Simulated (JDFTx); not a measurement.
# NaI (Fm-3m) in JDFTx: notebook

The runs below take NaI through Wannier functions, equation of state, with PBE, RPBE.

Program: JDFTx 1.7.0 (patched build). These are calculated values, not measurements. Logs are shortened: lines on timing, memory, paths and dates and some standing lists are left out, and cuts for length are marked. The log counts tension as positive stress, the text compression.

### Step 1. The crystal as given

It takes space group Fm-3m (No. 225, cubic). The conventional cell has a = 6.473 Å, b = 6.473 Å, c = 6.473 Å, α = 90.00°, β = 90.00°, γ = 90.00°. Around I (site symmetry m-3m) lie 6 Na at 3.24 Å. Na (site symmetry m-3m) is surrounded by 6 I at 3.24 Å.

### Step 2. Wannier functions, PBE

Contents of wannier.in:

```
lattice \
    0.0000000000     6.1159096297     6.1159096297 \
    6.1159096297     0.0000000000     6.1159096297 \
    6.1159096297     6.1159096297     0.0000000000
coords-type Lattice
ion I      0.5000000000     0.5000000000     0.5000000000 1
ion Na     0.0000000000     0.0000000000     0.0000000000 1

ion-species pseudo/I.upf
ion-species pseudo/Na.upf
elec-cutoff 44 352
elec-ex-corr gga-PBE
kpoint-folding 5 5 5
elec-smearing Fermi 0.0018374661
elec-n-bands 14
forces-output-coords Cartesian

wannier-initial-state run.$VAR
wannier-dump-name wannier.$VAR
wannier localizationMeasure RealSpace bStart 4 saveWfnsRealSpace no
wannier-minimize nIterations 1000 energyDiffThreshold 1e-6
wannier-center Gaussian 0.5264 0.5522 0.5667 1.2
wannier-center Gaussian 0.3580 0.5452 0.5565 1.2
wannier-center Gaussian 0.5078 0.3950 0.5793 1.2
wannier-center Gaussian 0.5476 0.5503 0.4056 1.2
```

Potentials or basis: PseudoDojo-SR-PBE-0.5-standard.

The run is started by

```bash
> wannier -c 1 -i wannier.in -o wannier.out
```

Output:

```text
*************** JDFTx 1.7.0 (patched build) ***************

Input parsed successfully to the following command list (including defaults):
[... the input with its defaults ...]

---------- Setting up symmetries ----------

Found 48 point-group symmetries of the bravais lattice
Found 48 space-group symmetries with basis
Applied RMS atom displacement 0 bohrs to make symmetries exact.

---------- Initializing the Grid ----------
R =
[            0      6.11591      6.11591  ]
[      6.11591            0      6.11591  ]
[      6.11591      6.11591            0  ]
unit cell volume = 457.523
G =
[  -0.513675   0.513675   0.513675  ]
[   0.513675  -0.513675   0.513675  ]
[   0.513675   0.513675  -0.513675  ]
Minimum fftbox size, Smin = [  76  76  76  ]
Chosen fftbox size, S = [  80  80  80  ]

---------- Initializing tighter grid for wavefunction operations ----------
R =
[            0      6.11591      6.11591  ]
[      6.11591            0      6.11591  ]
[      6.11591      6.11591            0  ]
unit cell volume = 457.523
G =
[  -0.513675   0.513675   0.513675  ]
[   0.513675  -0.513675   0.513675  ]
[   0.513675   0.513675  -0.513675  ]
Minimum fftbox size, Smin = [  52  52  52  ]
Chosen fftbox size, S = [  54  54  54  ]

---------- Exchange Correlation functional ----------
Initalized PBE GGA exchange.
Initalized PBE GGA correlation.

---------- Setting up pseudopotentials ----------
Width of ionic core gaussian charges (only for fluid interactions / plotting) set to 0

Reading pseudopotential file 'pseudo/I.upf':
  'I' pseudopotential, 'PBE' functional
  Generated using ONCVPSP code by D. R. Hamann
  7 valence electrons, 2 orbitals, 8 projectors, 1001 radial grid points, with lMax = 3
    5S    l: 0   occupation:  2.0   eigenvalue: -0.639713
    5P    l: 1   occupation:  5.0   eigenvalue: -0.260404
  Core radius for overlap checks: 2.22 bohrs.

Reading pseudopotential file 'pseudo/Na.upf':
  'Na' pseudopotential, 'PBE' functional
  Generated using ONCVPSP code by D. R. Hamann
  9 valence electrons, 3 orbitals, 4 projectors, 1001 radial grid points, with lMax = 1
    2S    l: 0   occupation:  2.0   eigenvalue: -2.085640
    2P    l: 1   occupation:  6.0   eigenvalue: -1.053708
    3S    l: 0   occupation:  1.0   eigenvalue: -0.100838
  Core radius for overlap checks: 1.48 bohrs.

Initialized 2 species with 2 total atoms.

Folded 1 k-points by 5x5x5 to 125 k-points.

---------- Setting up k-points, bands, fillings ----------
Reduced to 10 k-points under symmetry.
Computing the number of bands and number of electrons
Reading initial fillings from 'run.fillings'.
nElectrons:  16.000000   nBands: 14   nStates: 10

----- Setting up reduced wavefunction bases (one per k-point) -----
average nbasis = 6377.592 , ideal nbasis = 6378.025

---------- Setting up ewald sum ----------
Optimum gaussian width for ewald sums = 2.777740 bohr.
Real space sum over 1331 unit cells with max indices [  5  5  5  ]
Reciprocal space sum over 2197 terms with max indices [  6  6  6  ]

---------- Allocating electronic variables ----------
Reading eigenvalues from 'run.eigenvals'.
Initializing wave functions:  reading from 'run.wfns'

----- Initializing Supercell corresponding to k-point mesh -----
Lattice vector linear combinations in supercell:
[   5   0   0  ]
[   0   5   0  ]
[   0   0   5  ]
Supercell lattice vectors:
[  0  30.5795  30.5795  ]
[  30.5795  0  30.5795  ]
[  30.5795  30.5795  0  ]

---------- Initializing Wannier Function solver ----------

---------- Initializing supercell grid for Wannier functions ----------
R =
[            0      30.5795      30.5795  ]
[      30.5795            0      30.5795  ]
[      30.5795      30.5795            0  ]
unit cell volume = 57190.4
G =
[  -0.102735   0.102735   0.102735  ]
[   0.102735  -0.102735   0.102735  ]
[   0.102735   0.102735  -0.102735  ]
Minimum fftbox size, Smin = [  132  132  132  ]
Chosen fftbox size, S = [  140  140  140  ]
Constructing Wigner-Seitz cell: 12 faces (12 quadrilaterals, 0 hexagons)
nbasis = 7799 for k = [   0.000   0.000   0.000  ]
nbasis = 797199 for k = [   0.000   0.000   0.000  ]

WannierMinimize: Iter:   0  Omega:  2.582711171224281e+01  |grad|_K:  8.539e-01
WannierMinimize: Iter:   1  Omega:  2.576756732251641e+01  |grad|_K:  1.351e+00  alpha:  1.000e+00  linmin:  5.291e-01
WannierMinimize: Iter:   2  Omega:  2.557642896011336e+01  |grad|_K:  3.342e-01  alpha:  1.000e+00  linmin:  3.214e-01
WannierMinimize: Iter:   3  Omega:  2.556679352793545e+01  |grad|_K:  1.628e-01  alpha:  1.000e+00  linmin:  1.309e-01
WannierMinimize: Iter:   4  Omega:  2.556398074321349e+01  |grad|_K:  1.096e-01  alpha:  1.000e+00  linmin: -7.696e-01
WannierMinimize: Iter:   5  Omega:  2.555909840297748e+01  |grad|_K:  1.295e-01  alpha:  1.000e+00  linmin: -3.494e-01
WannierMinimize: Iter:   6  Omega:  2.555281350043074e+01  |grad|_K:  1.784e-01  alpha:  1.000e+00  linmin: -2.067e-01
WannierMinimize: Iter:   7  Omega:  2.554380279322589e+01  |grad|_K:  3.230e-01  alpha:  1.000e+00  linmin:  1.292e-03
WannierMinimize: Iter:   8  Omega:  2.553090459671112e+01  |grad|_K:  2.225e-01  alpha:  1.000e+00  linmin: -1.507e-01
WannierMinimize: Iter:   9  Omega:  2.551291655623164e+01  |grad|_K:  2.068e-01  alpha:  1.000e+00  linmin: -1.380e-01
[... 11 further cycles ...]
WannierMinimize: Iter:  21  Omega:  2.548352540334437e+01  |grad|_K:  1.619e-02  alpha:  1.000e+00  linmin: -1.834e-01
WannierMinimize: Iter:  22  Omega:  2.548340483169670e+01  |grad|_K:  2.686e-02  alpha:  1.000e+00  linmin: -6.277e-02
WannierMinimize: Iter:  23  Omega:  2.548326459518315e+01  |grad|_K:  2.892e-02  alpha:  1.000e+00  linmin: -4.574e-02
WannierMinimize: Iter:  24  Omega:  2.548312507282387e+01  |grad|_K:  2.164e-02  alpha:  1.000e+00  linmin: -8.033e-02
WannierMinimize: Iter:  25  Omega:  2.548304953729434e+01  |grad|_K:  1.993e-02  alpha:  1.000e+00  linmin:  5.747e-02
WannierMinimize: Iter:  26  Omega:  2.548301958802039e+01  |grad|_K:  1.015e-02  alpha:  1.000e+00  linmin:  1.045e-01
WannierMinimize: Iter:  27  Omega:  2.548301200435922e+01  |grad|_K:  4.724e-03  alpha:  1.000e+00  linmin: -2.931e-01
WannierMinimize: Iter:  28  Omega:  2.548300878444216e+01  |grad|_K:  1.562e-03  alpha:  1.000e+00  linmin: -2.503e-01
WannierMinimize: Iter:  29  Omega:  2.548300834279051e+01  |grad|_K:  1.540e-03  alpha:  1.000e+00  linmin:  3.728e-02
WannierMinimize: Iter:  30  Omega:  2.548300817225172e+01  |grad|_K:  5.870e-04  alpha:  1.000e+00  linmin:  4.284e-03
WannierMinimize: Converged (|Delta Omega|<1.000000e-06 for 2 iters).

Optimum spread:
	Omega:  2.548300817225172e+01
	OmegaI: 2.083619087688346e+01

Centers in lattice coords:
	[ 0.536081 0.552739 0.562009 ] spread: 6.37069 bohr^2
	[ 0.349984 0.556967 0.529205 ] spread: 6.37053 bohr^2
	[ 0.543147 0.348637 0.558843 ] spread: 6.3711 bohr^2
	[ 0.570787 0.541658 0.349945 ] spread: 6.37069 bohr^2
Dumping 'wannier.mlwfH' ... done. Relative discarded imaginary part: 5.044495e-07
Done!
```

It took 46 s on 1 thread of Arm Neoverse V2, shared host; peak memory 0.46 GiB.

What came out:

* Total Wannier spread: 7.14 Å² over 4 functions

Wannier centres (Å) and spreads (Å²):
| function | x | y | z | spread |
| --- | --- | --- | --- | --- |
| 1 | 3.608 | 3.554 | 3.524 | 1.784 |
| 2 | 3.515 | 2.845 | 2.935 | 1.784 |
| 3 | 2.937 | 3.567 | 2.886 | 1.784 |
| 4 | 2.886 | 2.980 | 3.600 | 1.784 |

Caveat: the k mesh is coarse; the spread may have ended in a local minimum. Spin-orbit coupling is left out, which matters for the levels of I.

### Step 3. Equation of state, RPBE, 31.87 Å³/atom (volume scaled by 0.94)

Contents of NaI.in:

```
lattice \
    0.0000000000     5.9910601154     5.9910601154 \
    5.9910601154     0.0000000000     5.9910601154 \
    5.9910601154     5.9910601154     0.0000000000
coords-type Lattice
ion I      0.5000000000     0.5000000000     0.5000000000 1
ion Na     0.0000000000     0.0000000000     0.0000000000 1

ion-species pseudo/I.upf
ion-species pseudo/Na.upf
elec-cutoff 44 352
elec-ex-corr gga-x-rpbe gga-c-pbe
kpoint-folding 7 7 7
elec-smearing Fermi 0.0018374661
elec-n-bands 14
electronic-SCF nIterations 100 energyDiffThreshold 1e-09
electronic-minimize nIterations 30 energyDiffThreshold 1e-7
forces-output-coords Cartesian

dump-name run.$VAR
dump End Ecomponents EigStats BandEigs Kpoints Forces Stress
```

Potentials or basis: PseudoDojo-SR-PBE-0.5-standard.

The run is started by

```bash
> jdftx -c 1 -i NaI.in -o NaI.out
```

Output:

```text
*************** JDFTx 1.7.0 (patched build) ***************

Input parsed successfully to the following command list (including defaults):
[... the input with its defaults ...]

---------- Setting up symmetries ----------

Found 48 point-group symmetries of the bravais lattice
Found 48 space-group symmetries with basis
Applied RMS atom displacement 0 bohrs to make symmetries exact.

---------- Initializing the Grid ----------
R =
[            0      5.99106      5.99106  ]
[      5.99106            0      5.99106  ]
[      5.99106      5.99106            0  ]
unit cell volume = 430.072
G =
[   -0.52438    0.52438    0.52438  ]
[    0.52438   -0.52438    0.52438  ]
[    0.52438    0.52438   -0.52438  ]
Minimum fftbox size, Smin = [  72  72  72  ]
Chosen fftbox size, S = [  72  72  72  ]

---------- Initializing tighter grid for wavefunction operations ----------
R =
[            0      5.99106      5.99106  ]
[      5.99106            0      5.99106  ]
[      5.99106      5.99106            0  ]
unit cell volume = 430.072
G =
[... 101 lines left out ...]

Setting wave functions to eigenvectors of Hamiltonian

# Stress tensor in Cartesian coordinates [Eh/a0^3]:
[  -0.00010042            0            0  ]
[            0  -0.00010042            0  ]
[            0            0  -0.00010042  ]

# Ionic positions in lattice coordinates:
ion I   0.500000000000000   0.500000000000000   0.500000000000000 1
ion Na   0.000000000000000   0.000000000000000   0.000000000000000 1

# Forces in Cartesian coordinates:
force I  -0.000000000000000  -0.000000000000000  -0.000000000000000 1
force Na   0.000000000000000  -0.000000000000000   0.000000000000000 1

# Energy components:
   Eewald =      -30.6013626553559597
       EH =       21.1680326652539890
     Eloc =      -56.6114751155901672
      Enl =      -12.9205026608556182
      Exc =      -10.9864128929735436
 Exc_core =        1.3295269094377515
       KE =       31.1448437121403749
-------------------------------------
     Etot =      -57.4773500379431823
       TS =        0.0000000000000003
-------------------------------------
        F =      -57.4773500379431823

IonicMinimize: Iter:   0  F: -57.477350037943182  |grad|_K:  1.638e-40
IonicMinimize: Converged (|grad|_K<1.000000e-04).

#--- Lowdin population analysis ---
# oxidation-state I -0.584
# oxidation-state Na +0.619

Dumping 'run.eigStats' ...
	eMin: -1.768459 at state 0 ( [ +0.000000 +0.000000 +0.000000 ] spin 0 )
	HOMO: +0.087813 at state 0 ( [ +0.000000 +0.000000 +0.000000 ] spin 0 )
	mu  : +0.186674
	LUMO: +0.237389 at state 0 ( [ +0.000000 +0.000000 +0.000000 ] spin 0 )
	eMax: +0.560011 at state 15 ( [ +0.000000 +0.428571 -0.428571 ] spin 0 )
	HOMO-LUMO gap: +0.149575
	Optical gap  : +0.149575 at state 0 ( [ +0.000000 +0.000000 +0.000000 ] spin 0 )
Done!
[note: mu as printed may lie anywhere between the filled and the empty levels]
```

Run time: 87 s. Hardware: 1 thread of Arm Neoverse V2, shared host; peak memory 0.19 GiB.

What came out:

* Free energy: -1564.0384 eV
* Pressure: 3.0 GPa
* Band gap on the k mesh: 4.07 eV, direct
* Loewdin charges: I -0.58; Na +0.62 e

Caveat: the potentials were made for another functional, which shifts forces and pressure; spin-orbit coupling is left out, which moves the levels of the heavy elements.

### Step 4. Equation of state, RPBE, 32.54 Å³/atom (volume scaled by 0.96)

Changes to NaI.in since step 3:

```diff
@@ -1,5 +1,5 @@
 lattice \
-    0.0000000000     5.9910601154     5.9910601154 \
-    5.9910601154     0.0000000000     5.9910601154 \
-    5.9910601154     5.9910601154     0.0000000000
+    0.0000000000     6.0332520697     6.0332520697 \
+    6.0332520697     0.0000000000     6.0332520697 \
+    6.0332520697     6.0332520697     0.0000000000
 coords-type Lattice
```

The run is started by

```bash
> jdftx -c 1 -i NaI.in -o NaI.out
```

Wall time 92 s (1 thread of Arm Neoverse V2, shared host); peak memory 0.25 GiB.

The run converged. Its results:

* Free energy: -1564.0612 eV
* Pressure: 2.4 GPa
* Band gap on the k mesh: 4.01 eV, direct
* Loewdin charges: I -0.59; Na +0.62 e

Caveat: the potentials were made for another functional, which shifts forces and pressure; spin-orbit coupling is left out, which moves the levels of the heavy elements.

### Step 5. Equation of state, RPBE, 33.22 Å³/atom (volume scaled by 0.98)

Changes to NaI.in since step 4:

```diff
@@ -1,5 +1,5 @@
 lattice \
-    0.0000000000     6.0332520697     6.0332520697 \
-    6.0332520697     0.0000000000     6.0332520697 \
-    6.0332520697     6.0332520697     0.0000000000
+    0.0000000000     6.0748620197     6.0748620197 \
+    6.0748620197     0.0000000000     6.0748620197 \
+    6.0748620197     6.0748620197     0.0000000000
 coords-type Lattice
```

The run is started by

```bash
> jdftx -c 1 -i NaI.in -o NaI.out
```

Wall time 93 s (1 thread of Arm Neoverse V2, shared host); peak memory 0.24 GiB.

It converged, with:

| Property | Result |
| --- | --- |
| Free energy | -1564.0801 eV |
| Pressure | 2.0 GPa |
| Band gap on the k mesh | 3.95 eV, direct |
| Loewdin charges | I -0.59; Na +0.62 e |

Caveat: the potentials were made for another functional, which shifts forces and pressure; spin-orbit coupling is left out, which moves the levels of the heavy elements.

### Step 6. Equation of state, RPBE, 33.90 Å³/atom

Changes to NaI.in since step 5:

```diff
@@ -1,5 +1,5 @@
 lattice \
-    0.0000000000     6.0748620197     6.0748620197 \
-    6.0748620197     0.0000000000     6.0748620197 \
-    6.0748620197     6.0748620197     0.0000000000
+    0.0000000000     6.1159096297     6.1159096297 \
+    6.1159096297     0.0000000000     6.1159096297 \
+    6.1159096297     6.1159096297     0.0000000000
 coords-type Lattice
```

Potentials or basis: PseudoDojo-SR-PBE-0.5-standard.

The run is started by

```bash
> jdftx -c 1 -i NaI.in -o NaI.out
```

Run time: 1.7 min. Hardware: 1 thread of Arm Neoverse V2, shared host; peak memory 0.24 GiB.

Results (log left out):

```
Free energy            : -1564.0952 eV
Pressure               : 1.6 GPa
Band gap on the k mesh : 3.90 eV, direct
Loewdin charges        : I -0.59; Na +0.63 e
```

Caveat: the potentials were made for another functional, which shifts forces and pressure; spin-orbit coupling is left out, which moves the levels of the heavy elements.

### Step 7. Equation of state, RPBE, 34.58 Å³/atom (volume scaled by 1.02)

Changes to NaI.in since step 6:

```diff
@@ -1,5 +1,5 @@
 lattice \
-    0.0000000000     6.1159096297     6.1159096297 \
-    6.1159096297     0.0000000000     6.1159096297 \
-    6.1159096297     6.1159096297     0.0000000000
+    0.0000000000     6.1564135229     6.1564135229 \
+    6.1564135229     0.0000000000     6.1564135229 \
+    6.1564135229     6.1564135229     0.0000000000
 coords-type Lattice
```

The run is started by

```bash
> jdftx -c 1 -i NaI.in -o NaI.out
```

Run time: 1.9 min. Hardware: 1 thread of Arm Neoverse V2, shared host; peak memory 0.24 GiB.

It converged, with:

* Free energy: -1564.1072 eV
* Pressure: 1.2 GPa
* Band gap on the k mesh: 3.85 eV, direct
* Loewdin charges: I -0.60; Na +0.63 e

Caveat: the potentials were made for another functional, which shifts forces and pressure; spin-orbit coupling is left out, which moves the levels of the heavy elements.

### Step 8. Equation of state, RPBE, 35.25 Å³/atom (volume scaled by 1.04)

Changes to NaI.in since step 7:

```diff
@@ -1,5 +1,5 @@
 lattice \
-    0.0000000000     6.1564135229     6.1564135229 \
-    6.1564135229     0.0000000000     6.1564135229 \
-    6.1564135229     6.1564135229     0.0000000000
+    0.0000000000     6.1963913542     6.1963913542 \
+    6.1963913542     0.0000000000     6.1963913542 \
+    6.1963913542     6.1963913542     0.0000000000
 coords-type Lattice
```

The run is started by

```bash
> jdftx -c 1 -i NaI.in -o NaI.out
```

Wall time 1.8 min (1 thread of Arm Neoverse V2, shared host); peak memory 0.24 GiB.

It converged, with:

| Quantity | Value |
| --- | --- |
| Free energy | -1564.1161 eV |
| Pressure | 0.9 GPa |
| Band gap on the k mesh | 3.80 eV, direct |
| Loewdin charges | I -0.60; Na +0.63 e |

Caveat: the potentials were made for another functional, which shifts forces and pressure; spin-orbit coupling is left out, which moves the levels of the heavy elements.

### Step 9. Equation of state, RPBE, 35.93 Å³/atom (volume scaled by 1.06)

Changes to NaI.in since step 8:

```diff
@@ -1,5 +1,5 @@
 lattice \
-    0.0000000000     6.1963913542     6.1963913542 \
-    6.1963913542     0.0000000000     6.1963913542 \
-    6.1963913542     6.1963913542     0.0000000000
+    0.0000000000     6.2358598793     6.2358598793 \
+    6.2358598793     0.0000000000     6.2358598793 \
+    6.2358598793     6.2358598793     0.0000000000
 coords-type Lattice
```

Potentials or basis: PseudoDojo-SR-PBE-0.5-standard.

The run is started by

```bash
> jdftx -c 1 -i NaI.in -o NaI.out
```

Wall time 1.9 min (1 thread of Arm Neoverse V2, shared host); peak memory 0.25 GiB.

Results (log left out):

```yaml
Free_energy: -1564.1225 eV
Pressure: 0.6 GPa
Band_gap_on_the_k_mesh: 3.76 eV, direct
Loewdin_charges: I -0.60; Na +0.64 e
```

Caveat: the potentials were made for another functional, which shifts forces and pressure; spin-orbit coupling is left out, which moves the levels of the heavy elements.

### Step 10. Equation of state, RPBE

Potentials or basis: PseudoDojo-SR-PBE-0.5-standard.

No new run: the results of the series are fitted here.

Results:

```
Equilibrium volume : 37.56 Å³/atom (rough: see the caveat)
Bulk modulus       : 12.2 GPa (rough)
```

Energy against volume, from the lowest point:
| volume (Å³/atom) | energy (meV/atom) |
| --- | --- |
| 31.865 | 42.04 |
| 32.543 | 30.62 |
| 33.221 | 21.20 |
| 33.899 | 13.61 |
| 34.577 | 7.65 |
| 35.255 | 3.16 |
| 35.933 | 0.00 |

Caveat: the minimum lies near or beyond the end of the volumes run; the potentials were made for another functional, which shifts forces and pressure. The run has no spin-orbit coupling, so splittings on I are missing.

### Step 11. For comparison

An earlier run on the cell as given: functional PBE; potentials or basis PseudoDojo-SR-PBE-0.5-standard; cutoff 1197 eV; density cutoff 9578 eV; k mesh 7 × 7 × 7; occupations fermi-dirac, width 0.05 eV; no spin polarisation.

* Pressure: 0.4 GPa
* Band gap on the k mesh: 3.64 eV, direct
* Loewdin charges: I -0.57; Na +0.61 e
